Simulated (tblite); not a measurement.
**GFN1-xTB (tblite) on BP: a test of settings**

Aim: start from a run with usual settings and see what each changed setting does to the results.

Computed with tblite 0.8.0 (GFN1-xTB (tblite), atoms fixed, no spin polarisation, unless a step's input says otherwise).

### 1 The system as given

Symmetry: F-43m, No. 216, cubic system. Conventional cell: a = 4.537 Å, b = 4.537 Å, c = 4.537 Å, α = 90.00°, β = 90.00°, γ = 90.00°. B (site symmetry -43m) is surrounded by 4 P at 1.96 Å. P (site symmetry -43m) is surrounded by 4 B at 1.96 Å.

As a file:

```
B P
1.0
     0.00000    2.26832    2.26832
     2.26832    0.00000    2.26832
     2.26832    2.26832    0.00000
B P
1 1
Direct
  0.00000 0.00000 0.00000
  0.25000 0.25000 0.25000
```

### 2 The reference run

Input file run.py:

```python
import json
from ase import Atoms
from ase.build import make_supercell
from ase.units import Bohr, GPa, Hartree
from tblite.interface import Calculator

atoms = Atoms(['B', 'P'],
              cell=[[-0.0, 2.268316, 2.268316], [2.268316, -0.0, 2.268316], [2.268316, 2.268316, 0.0]],
              scaled_positions=[[-0.0, 0.0, 0.0], [0.25, 0.25, 0.25]],
              pbc=True)
cluster = make_supercell(atoms, [[-2, 2, 2], [-2, -2, 2], [2, -2, 2]])
calc = Calculator('GFN1-xTB', cluster.numbers, cluster.positions / Bohr, lattice=cluster.cell[:] / Bohr, periodic=cluster.pbc)
calc.set('temperature', 0.02 / Hartree)
calc.set('max-iter', 150)
res = calc.singlepoint()
levels = res.get('orbital-energies') * Hartree
nv = round(res.get('orbital-occupations').sum() / 2)
cells = len(cluster) // len(atoms)
out = {'energy_per_cell': res.get('energy') * Hartree / cells, 'homo': levels[nv - 1], 'lumo': levels[nv],
       'stress': (-res.get('virial') * Hartree / cluster.get_volume() / GPa).tolist(), 'charges': res.get('charges')[:len(atoms)].tolist(), 'electrons': 2 * nv / cells}
json.dump(out, open('results.json', 'w'))
for key, value in out.items():
    print(key, value)
```

Run with:

```console
python run.py
```

Log:

```text
------------------------------------------------------------
  cycle        total energy    energy error   density error
------------------------------------------------------------
      1     -130.2664183226  -1.3080197E+02   6.7215503E-01
      2     -130.2735010869  -7.0827644E-03   3.9152878E-01
      3     -130.0639324200   2.0956867E-01   1.1650672E-01
      4     -130.2946303690  -2.3069795E-01   4.4111209E-04
      5     -130.2946293531   1.0158813E-06   5.0260341E-04
      6     -130.2946308264  -1.4733534E-06   6.5968403E-06
      7     -130.2946308265  -4.3257842E-11   5.0526448E-06
------------------------------------------------------------

 total:                                   2.789 sec
energy_per_cell -110.79679676005877
homo -8.26346551969114
lumo -6.2161104217751415
stress [[5.127400143972621, -1.5127231918633176e-08, 1.512712578739482e-08], [-1.5127234146558804e-08, 5.127400143972473, 1.5127145083956245e-08], [1.5127125297652805e-08, 1.512714674786823e-08, 5.1274001439724834]]
charges [0.0056569351461268624, -0.005651368203614504]
electrons 8.0
```

It took 3.7 s on 1 thread of Arm Neoverse N1, shared host; peak memory 0.12 GiB.

Gap 2.05 eV; pressure 5.1 GPa. The 64 atoms of the cluster fold only a few k-points onto the zone centre, so gap and energy may not be converged in the cluster's size.

### 3 Change: temperature = 0.001

run.py, as its differences from that of step 2:

```diff
@@ -12,3 +12,3 @@
 calc = Calculator('GFN1-xTB', cluster.numbers, cluster.positions / Bohr, lattice=cluster.cell[:] / Bohr, periodic=cluster.pbc)
-calc.set('temperature', 0.02 / Hartree)
+calc.set('temperature', 0.001 / Hartree)
 calc.set('max-iter', 150)
```

Run with:

```console
python run.py
```

Log:

```text
------------------------------------------------------------
  cycle        total energy    energy error   density error
------------------------------------------------------------
      1     -130.2664183226  -1.3080197E+02   6.7215503E-01
      2     -130.2735010869  -7.0827644E-03   3.9152878E-01
      3     -130.0639324200   2.0956867E-01   1.1650672E-01
      4     -130.2946303690  -2.3069795E-01   4.4111209E-04
      5     -130.2946293531   1.0158813E-06   5.0260341E-04
      6     -130.2946308264  -1.4733534E-06   6.5968403E-06
      7     -130.2946308265  -4.3229420E-11   5.0526448E-06
------------------------------------------------------------

 total:                                   2.774 sec
energy_per_cell -110.79679676005874
homo -8.263465519691218
lumo -6.216110421775225
stress [[5.127400143972667, -1.5127230378543373e-08, 1.5127159373352888e-08], [-1.51272322824648e-08, 5.127400143972496, 1.5127144882338028e-08], [1.5127161637646603e-08, 1.512714581724071e-08, 5.1274001439724355]]
charges [0.005656935146136188, -0.005651368203680895]
electrons 8.0
```

Wall time 3.6 s (1 thread of Arm Neoverse N1, shared host); peak memory 0.12 GiB.

Against the reference run the gap moves by 0.00 eV and the energy by 0.0 meV/atom.

### 4 Change: accuracy = 0.01

run.py, as its differences from that of step 3:

```diff
@@ -12,4 +12,5 @@
 calc = Calculator('GFN1-xTB', cluster.numbers, cluster.positions / Bohr, lattice=cluster.cell[:] / Bohr, periodic=cluster.pbc)
-calc.set('temperature', 0.001 / Hartree)
+calc.set('temperature', 0.02 / Hartree)
 calc.set('max-iter', 150)
+calc.set('accuracy', 0.01)
 res = calc.singlepoint()
```

Run with:

```console
python run.py
```

Log:

```text
------------------------------------------------------------
  cycle        total energy    energy error   density error
------------------------------------------------------------
      1     -130.2664183226  -1.3080197E+02   6.7215503E-01
      2     -130.2735010869  -7.0827644E-03   3.9152878E-01
      3     -130.0639324200   2.0956867E-01   1.1650672E-01
      4     -130.2946303690  -2.3069795E-01   4.4111209E-04
      5     -130.2946293531   1.0158813E-06   5.0260341E-04
      6     -130.2946308264  -1.4733534E-06   6.5968403E-06
      7     -130.2946308265  -4.3257842E-11   5.0526448E-06
      8     -130.2946308287  -2.2297399E-09   4.1338273E-07
      9     -130.2946308287  -5.6843419E-14   3.4837863E-07
     10     -130.2946308287  -5.0306426E-12   1.3873413E-08
------------------------------------------------------------

 total:                                   2.953 sec
energy_per_cell -110.79679676195914
homo -8.263465689246857
lumo -6.216113065495803
stress [[5.127425424834735, -1.5136019911060856e-08, 1.513601190737594e-08], [-1.5136019384950766e-08, 5.127425424834754, 1.5136011410383794e-08], [1.5136012551648624e-08, 1.5136013236297868e-08, 5.127425424834855]]
charges [0.005661468916910106, -0.005661232526015525]
electrons 8.0
```

Wall time 3.9 s (1 thread of Arm Neoverse N1, shared host); peak memory 0.12 GiB.

Against the reference run the gap moves by 0.00 eV and the energy by 0.0 meV/atom.

### 5 Change: method = IPEA1-xTB

run.py, as its differences from that of step 4:

```diff
@@ -11,6 +11,5 @@
 cluster = make_supercell(atoms, [[-2, 2, 2], [-2, -2, 2], [2, -2, 2]])
-calc = Calculator('GFN1-xTB', cluster.numbers, cluster.positions / Bohr, lattice=cluster.cell[:] / Bohr, periodic=cluster.pbc)
+calc = Calculator('IPEA1-xTB', cluster.numbers, cluster.positions / Bohr, lattice=cluster.cell[:] / Bohr, periodic=cluster.pbc)
 calc.set('temperature', 0.02 / Hartree)
 calc.set('max-iter', 150)
-calc.set('accuracy', 0.01)
 res = calc.singlepoint()
```

Run with:

```console
python run.py
```

Log:

```text
------------------------------------------------------------
  cycle        total energy    energy error   density error
------------------------------------------------------------
      1     -134.0436142914  -1.3508298E+02   6.6940516E-01
      2     -134.0661882400  -2.2573949E-02   3.9883638E-01
      3     -132.8213712582   1.2448170E+00   1.6040195E-01
      4     -134.1320358238  -1.3106646E+00   4.0404111E-02
      5     -134.1646181976  -3.2582374E-02   9.2484225E-04
      6     -134.1646197231  -1.5255121E-06   3.1854856E-04
      7     -134.1646213876  -1.6645387E-06   5.0662201E-06
      8     -134.1646213877  -4.1382009E-11   6.3032348E-08
------------------------------------------------------------

 total:                                   5.289 sec
energy_per_cell -114.08766573102467
homo -13.552567293184648
lumo -12.305102962354667
stress [[-1.085906978060832, -1.1855324124802108e-13, 2.0168723422010627e-14], [-1.1721706576552246e-13, -1.0859069780611332, 7.177240543145486e-14], [1.9874564939019067e-14, 7.117093811098317e-14, -1.0859069780614163]]
charges [-0.053318026884495814, 0.05331802688438972]
electrons 8.0
```

It took 6.2 s on 1 thread of Arm Neoverse N1, shared host; peak memory 0.12 GiB.

Totals of another method or basis aren't compared here.

### 6 Change: temperature = 2.0

run.py, as its differences from that of step 5:

```diff
@@ -11,4 +11,4 @@
 cluster = make_supercell(atoms, [[-2, 2, 2], [-2, -2, 2], [2, -2, 2]])
-calc = Calculator('IPEA1-xTB', cluster.numbers, cluster.positions / Bohr, lattice=cluster.cell[:] / Bohr, periodic=cluster.pbc)
-calc.set('temperature', 0.02 / Hartree)
+calc = Calculator('GFN1-xTB', cluster.numbers, cluster.positions / Bohr, lattice=cluster.cell[:] / Bohr, periodic=cluster.pbc)
+calc.set('temperature', 2.0 / Hartree)
 calc.set('max-iter', 150)
```

Run with:

```console
python run.py
```

Log:

```text
------------------------------------------------------------
  cycle        total energy    energy error   density error
------------------------------------------------------------
      1     -133.7629543332  -1.3429850E+02   6.3105886E-01
      2     -133.7802679137  -1.7313580E-02   4.0116357E-01
      3     -133.2539103063   5.2635761E-01   1.4876878E-01
      4     -133.8269991441  -5.7308884E-01   2.6968973E-03
      5     -133.8270598495  -6.0705444E-05   9.5204298E-04
      6     -133.8270439233   1.5926242E-05   3.6522437E-04
      7     -133.8270624561  -1.8532843E-05   1.9258730E-05
      8     -133.8270624522   3.8657504E-09   1.5713874E-05
------------------------------------------------------------

 total:                                   2.876 sec
energy_per_cell -113.80062052796796
homo -8.199709412756153
lumo -5.984214922083331
stress [[32.479578224345914, 1.112479571600289e-08, -1.1124739439863491e-08], [1.1124796586371486e-08, 32.479578224346, -1.1124840790571136e-08], [-1.1124737074824421e-08, -1.1124839652972123e-08, 32.479578224345985]]
charges [-0.011759498796766632, 0.011790493847009031]
electrons 8.0
```

Run time: 3.8 s. Hardware: 1 thread of Arm Neoverse N1, shared host; peak memory 0.12 GiB.

Against the reference run the gap moves by +0.17 eV and the energy by -1501.9 meV/atom. At a high electronic temperature the free energy holds a large −TS term.

### 7 Change: cluster = 1x1x1

run.py, as its differences from that of step 6:

```diff
@@ -10,5 +10,5 @@
               pbc=True)
-cluster = make_supercell(atoms, [[-2, 2, 2], [-2, -2, 2], [2, -2, 2]])
+cluster = make_supercell(atoms, [[-1, 1, 1], [-1, -1, 1], [1, -1, 1]])
 calc = Calculator('GFN1-xTB', cluster.numbers, cluster.positions / Bohr, lattice=cluster.cell[:] / Bohr, periodic=cluster.pbc)
-calc.set('temperature', 2.0 / Hartree)
+calc.set('temperature', 0.02 / Hartree)
 calc.set('max-iter', 150)
```

Run with:

```console
python run.py
```

Log:

```text
------------------------------------------------------------
  cycle        total energy    energy error   density error
------------------------------------------------------------
      1     -15.96491934048  -1.6031863E+01   7.7306297E-01
      2     -15.96648718600  -1.5678455E-03   4.4295123E-01
      3     -15.91446011507   5.2027071E-02   1.9063985E-01
      4     -15.97251704435  -5.8056929E-02   9.2784689E-04
      5     -15.97251852624  -1.4818876E-06   1.3091375E-03
      6     -15.97251928628  -7.6004456E-07   4.1548299E-05
      7     -15.97251928753  -1.2496919E-09   5.4681338E-06
------------------------------------------------------------

 total:                                   0.268 sec
energy_per_cell -108.65859702866773
homo -8.2854176846956
lumo -6.2649951662612535
stress [[16.57199211776879, -3.795039566116056e-08, 3.795034523735802e-08], [-3.7950394374833366e-08, 16.571992117769778, 3.7950506088809824e-08], [3.795034425482049e-08, 3.795050670257937e-08, 16.57199211776962]]
charges [0.0010060410721492996, -0.001013549348058529]
electrons 8.0
```

It took 1.2 s on 1 thread of Arm Neoverse N1, shared host; peak memory 0.095 GiB.

Against the reference run the gap moves by -0.03 eV and the energy by +1069.1 meV/atom. One cell at the zone centre alone can't describe the crystal.

### 8 Results

| change | ends | gap (eV) | energy (meV/atom) | pressure (GPa) | time |
| --- | --- | --- | --- | --- | --- |
| none | converged | 2.05 | 0 | 5.1 | 3.7 s |
| temperature = 0.001 | converged | 0.00 | 0.0 | 0.0 | 3.6 s |
| accuracy = 0.01 | converged | 0.00 | 0.0 | 0.0 | 3.9 s |
| method = IPEA1-xTB | converged | -0.80 | – | -6.2 | 6.2 s |
| temperature = 2.0 | converged | +0.17 | -1501.9 | +27.4 | 3.8 s |
| cluster = 1x1x1 | converged | -0.03 | +1069.1 | +11.4 | 1.2 s |

The first row holds values, the others changes from it. Keys are the program's: temperature in eV (tblite) or K (CP2K), cutoffs in Ry, CUTOFP in Å. Among the numerical settings, temperature = 2.0 moves the energy most (-1501.9 meV/atom). The changed runs test settings; they are no properties of the crystal.
